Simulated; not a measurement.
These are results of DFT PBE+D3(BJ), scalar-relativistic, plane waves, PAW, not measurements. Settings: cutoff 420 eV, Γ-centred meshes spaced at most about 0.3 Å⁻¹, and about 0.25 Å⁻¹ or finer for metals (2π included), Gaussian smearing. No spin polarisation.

These are static total energies at zero pressure.

Two forms of TiS₂ were relaxed alike.

A.

```cif
data_structure
_symmetry_space_group_name_H-M 'P-6m2'
_symmetry_Int_Tables_number 187
_cell_length_a 3.3055
_cell_length_b 3.3055
_cell_length_c 6.1335
_cell_angle_alpha 90.000
_cell_angle_beta 90.000
_cell_angle_gamma 120.000
_cell_volume 58.04
loop_
_atom_site_label
_atom_site_type_symbol
_atom_site_symmetry_multiplicity
_atom_site_Wyckoff_symbol
_atom_site_fract_x
_atom_site_fract_y
_atom_site_fract_z
_atom_site_occupancy
Ti1 Ti 1 b 0.00000 0.00000 0.50000 1
S1 S 2 i 0.66667 0.33333 0.25575 1
```

B.

```cif
data_structure
_symmetry_space_group_name_H-M 'R-3m:H'
_symmetry_Int_Tables_number 166
_cell_length_a 3.3595
_cell_length_b 3.3595
_cell_length_c 33.9569
_cell_angle_alpha 90.000
_cell_angle_beta 90.000
_cell_angle_gamma 120.000
_cell_volume 331.90
loop_
_atom_site_label
_atom_site_type_symbol
_atom_site_symmetry_multiplicity
_atom_site_Wyckoff_symbol
_atom_site_fract_x
_atom_site_fract_y
_atom_site_fract_z
_atom_site_occupancy
Ti1 Ti 6 c 0.33333 0.66667 0.08472 1
S1 S 6 c 0.66667 0.33333 0.04258 1
S2 S 6 c 0.00000 0.00000 0.12680 1
```

**Question.** Which would you expect to be lower, and how large is the difference?

**Answer.** B is lower, by 170 meV/atom. A has space group P-6m2 (No. 187), 19.3 Å³/atom and no gap on its mesh; B has space group R-3m (No. 166), 18.4 Å³/atom and no gap. In A, around Ti lie 6 S at 2.43 Å; around S lie 3 Ti at 2.43 Å. In B, Ti is surrounded by 6 S at 2.41 Å; S on its first site is surrounded by 3 Ti at 2.41 Å; S on its second site is surrounded by 3 Ti at 2.41 Å. Origin: A, invented; B, reached from a Materials Project cell (its symmetry changed). The lowest form computed isn't among them: it has the cadmium iodide type, space group P-3m1 (No. 164), 18.0 Å³/atom, is reached from a cell as deposited in COD and lies 9 meV/atom below the best shown.

The zero gap of P-6m2, R-3m may come from the functional, which often closes small gaps. Cells relaxed within their symmetry can be saddle points. Some types were kept out of the candidates beforehand, so the set may lack a known form.

The preference for B follows from how sulfur is arranged around titanium, not from the number of bonds: both forms have six Ti–S contacts, at 2.43 Å in A and 2.41 Å in B. A has trigonal-prismatic coordination, B octahedral. In the formal Ti⁴⁺ limit the d shell is empty, so no electrons fill the low-lying d band that stabilises prismatic layers in d¹ and d² dichalcogenides. The octahedron then wins by keeping the sulfur atoms further apart.

Stacking probably adds to the penalty. In A, sulfur atoms also face each other directly across the interlayer gap, whereas in B they are staggered, which allows closer packing and fits the smaller volume. The cadmium iodide form, the well-known structure of TiS₂, keeps the octahedral layers and lies only 9 meV/atom below B, as expected when mainly the layer sequence changes. The 170 meV/atom is therefore not a pure coordination energy; separating the two contributions would require prismatic layers with staggered sulfur across the gap.
